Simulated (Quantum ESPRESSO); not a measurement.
A calculation with Quantum ESPRESSO 7.5 of TiNb (ASE script, structure typed inline):

run.py

```python
import numpy as np
from ase.calculators.espresso import Espresso, EspressoProfile
from ase import Atoms

atoms = Atoms(['Nb', 'Ti'],
              cell=[[1.64100443, -2.31804545, 0.0], [1.64100443, 2.31804545, 0.0], [0.0, 0.0, 4.64594597]],
              scaled_positions=[[0.0, 0.0, 0.0], [0.5, 0.5, 0.5]],
              pbc=True)

input_data = {
    'control': {'calculation': 'scf', 'prefix': 'pwscf', 'outdir': './tmp', 'tprnfor': True, 'tstress': True, 'disk_io': 'nowf'},
    'system': {'ecutwfc': 45.0, 'ecutrho': 360.0, 'nbnd': 19, 'occupations': 'smearing', 'smearing': 'fd', 'degauss': 0.00367493},
    'electrons': {'conv_thr': 4e-10, 'electron_maxstep': 120, 'mixing_beta': 0.5},
}
pseudopotentials = {'Ti': 'ti_pbesol_v1.4.uspp.F.UPF', 'Nb': 'nb_pbesol_v1.uspp.F.UPF'}
profile = EspressoProfile(command='mpirun -n 2 pw.x -nk 2', pseudo_dir='pseudo')
dft = Espresso(profile=profile, input_data=input_data, pseudopotentials=pseudopotentials, kpts=(10, 10, 6), koffset=(0, 0, 0))
atoms.calc = dft

print(f'energy {atoms.get_potential_energy():.8f} eV')
print('forces (eV/A)')
print(np.round(atoms.get_forces(), 6))
print('stress (eV/A^3, Voigt)')
print(np.round(atoms.get_stress(), 8))
print(f'Fermi level {dft.get_fermi_level():.4f} eV')
```

Potentials or basis: GBRV 1.5 PBEsol.

The run is started by

```sh
$ OMP_NUM_THREADS=1 python run.py
```

The cell comes from a database or a generator and needn't be the stable form of this composition.

**Question.** Write the same calculation in another form: native input, structure typed inline.

**Answer.** As run:

Contents of pw.in:

```
&CONTROL
  calculation = 'scf'
  prefix = 'pwscf'
  outdir = './tmp'
  pseudo_dir = './pseudo'
  tprnfor = .true.
  tstress = .true.
  disk_io = 'low'
/
&SYSTEM
  ibrav = 0
  celldm(1) = 8
  nat = 2
  ntyp = 2
  ecutwfc = 45
  ecutrho = 360
  nbnd = 19
  occupations = 'smearing'
  smearing = 'fd'
  degauss = 0.00367493
/
&ELECTRONS
  conv_thr = 4d-10
  electron_maxstep = 120
  mixing_beta = 0.5
/
ATOMIC_SPECIES
Nb    92.9064 nb_pbesol_v1.uspp.F.UPF
Ti    47.8670 ti_pbesol_v1.4.uspp.F.UPF
CELL_PARAMETERS alat
  0.3876311177497  -0.5475588806169   0.0000000000000
  0.3876311177497   0.5475588806169   0.0000000000000
  0.0000000000000   0.0000000000000   1.0974456841386
ATOMIC_POSITIONS crystal
Nb     0.0000000000    0.0000000000    0.0000000000
Ti     0.5000000000    0.5000000000    0.5000000000
K_POINTS automatic
10 10 6 0 0 0
```

File pp_density.in:

```
&INPUTPP
  prefix = 'pwscf'
  outdir = './tmp'
  filplot = 'density.dat'
  plot_num = 0
/
&PLOT
  nfile = 1
  filepp(1) = 'density.dat'
  iflag = 3
  output_format = 6
  fileout = 'density.cube'
/
```

The input pp_potential.in:

```
&INPUTPP
  prefix = 'pwscf'
  outdir = './tmp'
  filplot = 'potential.dat'
  plot_num = 11
/
&PLOT
  nfile = 1
  filepp(1) = 'potential.dat'
  iflag = 3
  output_format = 6
  fileout = 'potential.cube'
/
```

Potentials or basis: GBRV 1.5 PBEsol.

Run with:

```bash
$ OMP_NUM_THREADS=1 mpirun -n 2 pw.x -nk 2 -in pw.in > pw.out
$ OMP_NUM_THREADS=1 mpirun -n 1 pp.x -in pp_density.in > pp_density.out
$ OMP_NUM_THREADS=1 mpirun -n 1 pp.x -in pp_potential.in > pp_potential.out
```

Both were run:

|  | ASE script, structure typed inline | native input, structure typed inline |
| --- | --- | --- |
| Pressure | -6.1 GPa | -6.1 GPa |
| Band gap on the k mesh | none (metal or under the smearing width) | none (metal or under the smearing width) |

Keys that steer only the numerical path or the files written may differ.

Run times: of two timed runs behind this (PBEsol single point; inputs of 2 atoms), the shorter needed 31 s of wall time and the longer 32 s, on 2 MPI ranks of Arm Neoverse V2. The hosts were shared with other jobs.
